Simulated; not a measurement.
How much do the gradients of Li8CeO6 depend on the method?

Cell: a computed structure from the Materials Project (it need not be an observed phase), taken as it stands.

Space group R-3:H (No. 148); a = 5.5673, c = 16.0345 Å, γ = 120.00°.

| site | Wyckoff | site symmetry | x | y | z |
| --- | --- | --- | --- | --- | --- |
| Li1 | 6c | 3. | 0.0000 | 0.0000 | 0.3549 |
| Li2 | 18f | 1 | 0.9613 | 0.3152 | 0.5425 |
| Ce | 3a | -3. | 0.0000 | 0.0000 | 0.0000 |
| O | 18f | 1 | 0.6611 | 0.9792 | 0.5808 |

One atom of each set is listed; the run and its k-mesh use a cell of 15 atoms with edges of 6.24, 6.24, 6.24 Å.

First run. All values are calculated (DFT, PBE, plane waves and PAW, scalar-relativistic, 420 eV cutoff, Γ-centred 5×5×5 k-points, Fermi–Dirac smearing 0.02 eV), not measured.

```json
{"site": "Li1", "V_zz (10²¹ V/m²)": "0.066", "η": "0.00"}
{"site": "Li2", "V_zz (10²¹ V/m²)": "-0.12", "η": "0.59"}
{"site": "Ce", "V_zz (10²¹ V/m²)": "-11.63", "η": "0.00"}
{"site": "O", "V_zz (10²¹ V/m²)": "-1.64", "η": "0.32"}
```

Second run. The same atoms and settings, except that the gradients are read without the response of the frozen cores to their surroundings (frozen_core: stored), which the first run includes.

Question: Given the first result, estimate the second.

Answer: 

```csv
site,V_zz,η,change of V_zz
Li1,0.066,0.00,0.00
Li2,-0.12,0.59,0.00
Ce,-11.43,0.00,+0.20
O,-1.66,0.32,-0.02
```

The largest change of V_zz is on Ce, from -11.63 to -11.43. In per cent, |V_zz| changes by -2 on Ce, +1 on O (all sites that start above 0.5).

Without spin–orbit coupling the gradients at and beside Ce can be off by some per cent, at some sites by more.
For the first run: With these PAW files V_zz is typically within 2 to 3 % of all-electron values, but misses above 10 % occur on Li.

Of two timed runs behind this (inputs of 15 atoms), the shorter took 14 s of wall time and the longer 16 s, on one thread of Arm Neoverse V2. Launch command: `dft run input.yaml --threads 1 --pin off --max-ram 2560MiB --backend cpu --events-out ev --progress --plain --runs-dir out`. The hosts were shared with other jobs. The program was a development build.
